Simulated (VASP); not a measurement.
Write the native input for VASP 6.6.1 that does the following.

```
Task                    : density of states
Functional              : PBE
Potentials or basis     : VASP PAW PBE potentials, release 64 (Ta_pv, O, Li_sv)
Cutoff                  : 520 eV
k mesh                  : 5 × 5 × 5
Occupations             : fermi-dirac, width 0.05 eV
Spin                    : no spin polarisation
Hubbard terms           : Ta d U = 3 eV
k mesh for the DOS      : 8 × 8 × 8
Occupations for the DOS : tetrahedron
Further INCAR settings  : ALGO = Normal; EDIFF = 1e-07
```

Crystal: LiTaO3.

```xyz
10
Lattice="2.5770 1.4878 4.5943 -2.5770 1.4878 4.5943 0.0000 -2.9757 4.5943" Properties=species:S:1:pos:R:3 pbc="T T T"
Ta    0.0000    0.0000    6.8791
Ta    0.0000    0.0000   13.7706
O    -1.6422    0.2208    5.9294
O     1.0123    1.3118    5.9294
O     0.6299   -1.5326    5.9294
O     1.5647   -0.1760    8.2266
O    -0.6299    1.4430    8.2266
O    -0.9348   -1.2670    8.2266
Li    0.0000    0.0000    3.0212
Li    0.0000    0.0000    9.9127
```

One way to write it, as run:

POSCAR

```
LiTaO3
1.0
    2.5770000000      1.4878316437      4.5943333333
   -2.5770000000      1.4878316437      4.5943333333
    0.0000000000     -2.9756632874      4.5943333333
Ta O Li
2 6 2
Direct
    0.4991000000      0.4991000000      0.4991000000
    0.9991000000      0.9991000000      0.9991000000
    0.1363000000      0.7735700000      0.3807300000
    0.7735700000      0.3807300000      0.1363000000
    0.3807300000      0.1363000000      0.7735700000
    0.8807300000      0.2735700000      0.6363000000
    0.6363000000      0.8807300000      0.2735700000
    0.2735700000      0.6363000000      0.8807300000
    0.2192000000      0.2192000000      0.2192000000
    0.7192000000      0.7192000000      0.7192000000
```

INCAR.step1

```
SYSTEM = LiTaO3
PREC     = Accurate       ! precision mode
ENCUT    = 520            ! plane-wave cutoff, eV
EDIFF    = 1E-7           ! SCF threshold, eV
ISMEAR   = -1             ! smearing method
SIGMA    = 0.05           ! smearing width, eV
LREAL    = .FALSE.        ! projectors in reciprocal space
LASPH    = .TRUE.         ! aspherical terms in the spheres
NELM     = 100            ! most SCF steps
ALGO     = Normal         ! electronic algorithm
ISIF     = 2              ! what is computed and relaxed
LWAVE    = .FALSE.        ! write WAVECAR
LCHARG   = .TRUE.         ! write CHGCAR
LMAXMIX  = 4              ! l up to which the mixer works
LDAU     = .TRUE.         ! DFT+U
LDAUTYPE = 2            
LDAUL    = 2 -1 -1        ! shell
LDAUU    = 3 0 0          ! U, eV
LDAUJ    = 0 0 0        
LDAUPRINT= 1            
GGA      = PE             ! functional
```

KPOINTS.step1

```
Automatic mesh
0
G
  5 5 5
  0 0 0
```

INCAR.step2

```
SYSTEM = LiTaO3
PREC     = Accurate       ! precision mode
ENCUT    = 520            ! plane-wave cutoff, eV
EDIFF    = 1E-7           ! SCF threshold, eV
ISMEAR   = -5             ! smearing method
SIGMA    = 0.05           ! smearing width, eV
LREAL    = .FALSE.        ! projectors in reciprocal space
LASPH    = .TRUE.         ! aspherical terms in the spheres
NELM     = 100            ! most SCF steps
ALGO     = Normal         ! electronic algorithm
ISIF     = 2              ! what is computed and relaxed
LWAVE    = .FALSE.        ! write WAVECAR
LCHARG   = .FALSE.        ! write CHGCAR
LMAXMIX  = 4              ! l up to which the mixer works
LDAU     = .TRUE.         ! DFT+U
LDAUTYPE = 2            
LDAUL    = 2 -1 -1        ! shell
LDAUU    = 3 0 0          ! U, eV
LDAUJ    = 0 0 0        
LDAUPRINT= 1            
GGA      = PE             ! functional
LORBIT   = 10             ! projections on sites
NEDOS    = 1001           ! points of the DOS
ICHARG   = 11             ! starting density
```

KPOINTS.step2

```
Automatic mesh
0
G
  8 8 8
  0 0 0
```

Potentials or basis: VASP PAW PBE potentials, release 64 (Ta_pv, O, Li_sv).

Command:

```bash
$ cat potpaw_PBE.64/Ta_pv/POTCAR potpaw_PBE.64/O/POTCAR potpaw_PBE.64/Li_sv/POTCAR > POTCAR
$ cp INCAR.step1 INCAR
$ cp KPOINTS.step1 KPOINTS
$ mpirun -np 1 vasp_std > vasp.out
$ cp INCAR.step2 INCAR
$ cp KPOINTS.step2 KPOINTS
$ mpirun -np 1 vasp_std > vasp.out
```

It gave:

| Item | Value |
| --- | --- |
| Valence electrons inside the program's atomic spheres | Ta 8.73; O 5.12; Li 2.06 |

Wall time 3.6 min on 1 thread of AMD EPYC 9R45 96-Core Processor (Zen 5), with other jobs on the host, peak memory 0.35 GiB.
